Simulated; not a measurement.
Runs of the program on Cs2InAgCl6. The structure is cubic, space group Fm-3m (No. 225). Conventional cell: a = 10.469 Å, b = 10.469 Å, c = 10.469 Å, α = 90.00°, β = 90.00°, γ = 90.00°. Cs (site symmetry -43m) has 12 Cl at 3.70 Å as nearest neighbours. In (site symmetry m-3m) has 6 Cl at 2.51 Å as nearest neighbours. Ag (site symmetry m-3m) has 6 Cl at 2.72 Å as nearest neighbours. Cl (site symmetry 4mm) has 1 In at 2.51 Å and 1 Ag at 2.72 Å as nearest neighbours.

```tsv
level	gap on the mesh (eV)	pressure (GPa)	relaxed volume (Å³/atom)
PBE+D4	0.97	0.0	29.18
PBE	(b)	0.0	(a)
PBE+D3(BJ)-ATM	0.97	0.0	29.15
PBE+D3(BJ)	0.96	0.0	29.00
```

Alike in all rows: task relaxation of cell and atoms; potentials or basis built-in PAW; no spin polarisation; cell relaxed; k mesh 5 × 5 × 5; cutoff (eV) 420; smearing fermi-dirac 0.05 eV.

Q: Estimate the missing entries.

A: (a) 30.31; (b) 1.03.

Caveats: odd divisions of the mesh miss points on the zone boundary, where band edges often lie, so the gap on the mesh can be too wide; the plane-wave basis is chosen anew once the cell has moved, so the energies of steps on either side of that aren't comparable; spin-orbit coupling is left out, which moves the levels of the heavy elements.

A k mesh can miss the band edges, and the runs leave out spin-orbit coupling on Ag, Cs, In.

Run times: 4 timed runs behind this (inputs of 10 atoms) took 16 to 19 s of wall time each, on 4 threads of Arm Neoverse V1. For example: PBE+D3(BJ) cell relaxation, 16 s; PBE cell relaxation, 18 s; PBE+D4 cell relaxation, 19 s. Each time covers all that its run computed. The hosts were shared, and the program was a development build.
